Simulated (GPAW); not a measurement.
Set up this calculation in GPAW 26.7.0, as an ASE script.

* Task: single point
* Functional: PBE
* Potentials or basis: GPAW PAW data sets (gpaw-data 1.2.1)
* Cutoff: 450 eV
* Basis: pw
* k mesh: 6 × 6 × 4
* Occupations: fermi-dirac, width 0.05 eV
* Spin: no spin polarisation
* Maxiter: 120
* Convergence: default

PtS:

```
CELL_PARAMETERS angstrom
3.49446 0.00000 0.00000
0.00000 3.49446 0.00000
0.00000 0.00000 6.11629
ATOMIC_POSITIONS crystal
Pt 0.00000 0.50000 0.00000
Pt 0.50000 0.00000 0.50000
S 0.00000 0.00000 0.25000
S 0.00000 0.00000 0.75000
```

The cell comes from a database or a generator and needn't be the stable form of this composition.

One way to write it, as run:

run.py

```python
from ase import Atoms
from ase.dft.bandgap import bandgap
from ase.io import write
from ase.units import GPa
from gpaw import GPAW, PW

atoms = Atoms(['Pt', 'Pt', 'S', 'S'],
              cell=[[3.49446173, 0.0, 0.0],
                    [0.0, 3.49446173, 0.0],
                    [0.0, 0.0, 6.11629389]],
              scaled_positions=[[0.0, 0.5, 0.0],
                                [0.5, 0.0, 0.5],
                                [0.0, 0.0, 0.25],
                                [0.0, 0.0, 0.75]],
              pbc=True)

calc = GPAW(mode=PW(450),
            xc='PBE',
            kpts={'size': (6, 6, 4), 'gamma': True},
            occupations={'name': 'fermi-dirac', 'width': 0.05},
            nbands=39,
            maxiter=120,
            txt='gpaw.txt')
atoms.calc = calc
energy = atoms.get_potential_energy()
forces = atoms.get_forces()
stress = atoms.get_stress()
calc.write('gs.gpw')
write('result.traj', atoms)
print(f'Energy: {energy:.6f} eV')
print('Forces (eV/A):')
print(forces.round(4))
print('Stress (GPa):', (stress / GPa).round(3))
print('Fermi level:', round(calc.get_fermi_level(), 4), 'eV')
print(f'Gap: {bandgap(calc)[0]:.4f} eV, direct: {bandgap(calc, direct=True)[0]:.4f} eV')
```

Potentials or basis: GPAW PAW data sets (gpaw-data 1.2.1), pw.

Launch:

```console
$ OMP_NUM_THREADS=1 python run.py
```

Results of the run:

* Pressure: 2.7 GPa
* Band gap on the k mesh: 0.38 eV, direct

Caveat: the cutoff is short for stress and forces, so pressures can be off by a GPa or more; spin-orbit coupling is left out, which moves the levels of the heavy elements.

Run time: 39 s on 1 thread of Intel(R) Xeon(R) Platinum 8488C (Sapphire Rapids) (shared host), peak memory 0.21 GiB.
